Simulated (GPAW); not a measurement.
The system is InPd.

```
In Pd
1.0
     3.27188    0.00000    0.00000
     0.00000    3.27188    0.00000
     0.00000    0.00000    3.27188
In Pd
1 1
Cartesian
  0.0000 0.0000 0.0000
  1.6359 1.6359 1.6359
```

The cell comes from a database or a generator and needn't be the stable form of this composition.

* Program: GPAW 26.7.0
* Task: relaxation of cell and atoms
* Functional: PBEsol
* Dispersion: D3(BJ)
* Potentials or basis: PAW data sets generated in the run's folder for this functional
* Cutoff: 600 eV
* Basis: pw
* k mesh: 8 × 8 × 8
* Occupations: fermi-dirac, width 0.05 eV
* Spin: no spin polarisation

At the start: pressure -8.1 GPa; volume 17.51 Å³/atom.

Question: Where does the relaxation end?

Answer: Over 4 steps the energy falls by 27.5 meV/atom and the volume is 16.49 Å³/atom (-5.8 %); space group Pm-3m (No. 221, to 0.05 Å).

The path:
| step | energy change (eV) | largest force (eV/Å) | pressure (GPa) | volume (Å³) |
| --- | --- | --- | --- | --- |
| 1 | 0.0000 | 0.0000 | -8.09 | 35.03 |
| 2 | -0.0285 | 0.0000 | -5.85 | 34.37 |
| 3 | -0.0545 | 0.0000 | 0.79 | 32.81 |
| 4 | -0.0549 | 0.0000 | -0.06 | 32.98 |

Final structure:
```
CELL_PARAMETERS angstrom
3.20703 0.00000 0.00000
0.00000 3.20703 0.00000
0.00000 0.00000 3.20703
ATOMIC_POSITIONS crystal
In 0.00000 0.00000 0.00000
Pd 0.50000 0.50000 0.50000
```

Caveat: the real-space grid changes only in steps as the cell moves; pairwise dispersion overbinds metals, which lowers pressure and volume.

The PBEsol+D3(BJ) cell relaxation behind this (2 atoms in its input) took 66 s on one thread of Arm Neoverse V1. The host was shared, so the time is rough.
